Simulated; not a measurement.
Ag3P11: field gradients at two levels of theory

Cell: a Materials Project structure (computed, not necessarily an observed phase).

Space group Cm (No. 8); a = 13.0262, b = 7.5814, c = 6.6218 Å, β = 118.92°.

| site | Wyckoff | site symmetry | x | y | z |
| --- | --- | --- | --- | --- | --- |
| Ag1 | 2a | m | 0.7081 | 0.0000 | 0.9671 |
| Ag2 | 2a | m | 0.4117 | 0.0000 | 0.1995 |
| Ag3 | 2a | m | 0.9994 | 0.0000 | 0.9942 |
| P4 | 2a | m | 0.1899 | 0.0000 | 0.9562 |
| P5 | 2a | m | 0.5088 | 0.0000 | 0.9479 |
| P6 | 2a | m | 0.9170 | 0.0000 | 0.2721 |
| P7 | 4b | 1 | 0.4794 | 0.2563 | 0.4693 |
| P9 | 4b | 1 | 0.2379 | 0.1490 | 0.4991 |
| P11 | 4b | 1 | 0.6670 | 0.7219 | 0.7285 |
| P13 | 4b | 1 | 0.4203 | 0.2282 | 0.7344 |

One atom of each set is listed; the run and its k-mesh use a cell of 14 atoms with edges of 7.54, 7.54, 6.62 Å.

First run. The numbers come from a DFT calculation (PBE, plane waves and PAW, scalar-relativistic, 420 eV cutoff, Γ-centred 5×5×5 k-points, Fermi–Dirac smearing 0.05 eV).

```
site  V_zz (10²¹ V/m²)     η
 Ag1             -5.67  0.11
 Ag2              2.14  0.13
 Ag3             -5.97  0.11
  P4             -8.13  0.90
  P5              8.83  0.97
  P6             -9.10  0.76
  P7             -6.75  0.10
  P9             -9.71  0.34
 P11             -8.07  0.11
 P13             -8.09  0.05
```

Second run. The same atoms and settings, except that the functional is r2SCAN and the cutoff is 500 eV.

**Question.** What does the second run give?

**Answer.** 

| site | V_zz | η | change of V_zz |
| --- | --- | --- | --- |
| Ag1 | -6.44 | 0.07 | -0.77 |
| Ag2 | 2.38 | 0.17 | +0.24 |
| Ag3 | -6.94 | 0.13 | -0.97 |
| P4 | -8.75 | 0.90 | -0.62 |
| P5 | 9.35 | 0.99 | +0.52 |
| P6 | -9.52 | 0.78 | -0.42 |
| P7 | -7.17 | 0.09 | -0.42 |
| P9 | -10.06 | 0.34 | -0.35 |
| P11 | -8.48 | 0.10 | -0.41 |
| P13 | -8.49 | 0.04 | -0.40 |

The largest change of V_zz is on Ag3, from -5.97 to -6.94. In per cent, |V_zz| changes by +11 to +16 on Ag, +4 to +8 on P (all sites that start above 0.5).

Without spin–orbit coupling (the program notes it for Ag) the gradients can shift by some per cent, and by up to a factor of two, as the program warns.
For the first run: The largest force is 0.3 eV/Å, so the atoms aren't at the calculated equilibrium and relaxing them would move these values.

Timing: of two timed runs behind this (inputs of 14 atoms), the shorter took 2.7 min of wall time and the longer 5.1 min, on one thread of Arm Neoverse V1. Launch command: `dft run input.yaml --threads 1 --pin off --max-ram 2560MiB --backend cpu --events-out ev --progress --plain --runs-dir out`. The hosts were shared, and the program was a development build.
